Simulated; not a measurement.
PIr2:

```
Ir P
1.0
     0.00000    2.76750    2.76750
     2.76750    0.00000    2.76750
     2.76750    2.76750    0.00000
Ir P
2 1
Direct
  0.75000 0.75000 0.75000
  0.25000 0.25000 0.25000
  0.00000 0.00000 0.00000
```

* Program: an electronic-structure code
* Task: relaxation of cell and atoms
* Functional: revPBE
* Dispersion: D4
* Potentials or basis: built-in PAW
* Cutoff: 420 eV (not typed: the program's choice for these potentials)
* k mesh: 8 × 8 × 8
* Occupations: fermi-dirac, width 0.05 eV
* Spin: no spin polarisation

At the start: volume 14.13 Å³/atom.

Q: How do energy, volume and symmetry change on relaxing?

A: It ends after 4 steps and the volume is 13.94 Å³/atom (-1.3 %); space group Fm-3m (No. 225, to 0.05 Å).

The path:
| step | energy change (eV) | largest force (eV/Å) | volume (Å³) |
| --- | --- | --- | --- |
| 1 | 0.0000 | 0.0000 | 42.39 |
| 2 | -0.0066 | 0.0000 | 41.63 |
| 3 | -0.0075 | 0.0000 | 41.83 |
| 4 | -0.0072 | 0.0000 | 41.83 |

Final structure:
```
Ir P
1.0
     0.00000    2.75528    2.75528
     2.75528    0.00000    2.75528
     2.75528    2.75528    0.00000
Ir P
2 1
Direct
  0.75000 0.75000 0.75000
  0.25000 0.25000 0.25000
  0.00000 0.00000 0.00000
```

Caveat: the plane-wave basis is chosen anew once the cell has moved, so the energies of steps on either side of that aren't comparable; the PAW data sets come from PBE, with cores solved anew for the run's functional, which leaves a small shift of forces and pressure.

Run time: the revPBE+D4 cell relaxation behind this (3 atoms in its input) took 3.2 s of wall time on 2 threads of AMD EPYC 7R43 (Zen 3), with a peak memory of 0.39 GiB. Launch command: `dft run input.yaml --threads 2 --pin off --max-ram 5632MiB --backend cpu --events-out ev --progress --plain --runs-dir out`. The host was shared, and the program was a development build.
